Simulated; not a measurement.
**Several inputs for CaB2H4O6**

Cell: an entry of the Crystallography Open Database (COD), ions relaxed with PBE at fixed cell.

Space group C2/c (No. 15); a = 10.0260, b = 9.5580, c = 4.4400 Å, β = 91.31°.

| site | Wyckoff | site symmetry | x | y | z |
| --- | --- | --- | --- | --- | --- |
| Ca | 4e | 2 | 0.5000 | 0.2890 | 0.2500 |
| B | 8f | 1 | 0.2082 | 0.9314 | 0.8111 |
| H7 | 8f | 1 | 0.7040 | 0.7801 | 0.2253 |
| H11 | 8f | 1 | 0.6158 | 0.0223 | 0.3710 |
| O15 | 8f | 1 | 0.3587 | 0.9187 | 0.8026 |
| O19 | 8f | 1 | 0.6431 | 0.2992 | 0.7045 |
| O23 | 8f | 1 | 0.1660 | 0.9504 | 0.1232 |

One atom of each set is listed; the run and its k-mesh use a cell of 26 atoms with edges of 6.93, 6.93, 4.44 Å.

Reference run. All values are calculated (DFT, PBE, plane waves and PAW, scalar-relativistic, 420 eV cutoff, Γ-centred 4×4×6 k-points, Fermi–Dirac smearing 0.02 eV), not measured.

It gives V_zz (10²¹ V/m²) O19 12.30 (η 0.80), H7 3.87 (η 0.09), Ca 2.27 (η 0.77), among others. Each of these runs changes the input as listed (caps on SCF iterations aside):

A. basis.ecutwfc: not typed → 300 eV; basis.ecutrho_ratio: not typed → 8; kpoints.mp_grid.grid: [4, 4, 6] → [2, 2, 3]
B. kpoints.mp_grid.grid: [4, 4, 6] → [1, 1, 1]

Task: Which of these changes matter for the gradients?

Result: 

| run | O19 V_zz (η) | H7 V_zz (η) | Ca V_zz (η) | largest change of a gradient tensor, all atoms | note |
| --- | --- | --- | --- | --- | --- |
| A | 11.88 (0.79) | 3.74 (0.09) | 2.28 (0.76) | 0.45 | converged; cutoff below the recommended one; mesh coarser than the reference's |
| B | 12.20 (0.78) | 3.87 (0.09) | 2.48 (0.21) | 1.29 | converged; mesh coarser than the reference's |

Run B moves them most, on O23 (V_zz from 8.63 to 8.49); against its own size the tensor moves most on B among sites above 0.3 (by 0.21, V_zz from 0.32 to -0.33). Run B holds the Γ point alone as its k-mesh, so its numbers aren't properties of the crystal.

Run A changes basis.ecutwfc, basis.ecutrho_ratio, kpoints.mp_grid.grid together, so the table can't tell their shares apart.

On the reference run: The entry's hydrogen positions were far off; the other atoms hardly move on relaxation.

Cost: 3 timed runs behind this (inputs of 26 atoms) took 3.9 s to 2.6 min of wall time each, on one thread of Arm Neoverse V2. Launch command: `dft run input.yaml --threads 1 --pin off --max-ram 3072MiB --backend cpu --events-out ev --progress --plain --runs-dir out`. The hosts were shared, so the times are rough. The program was a development build.
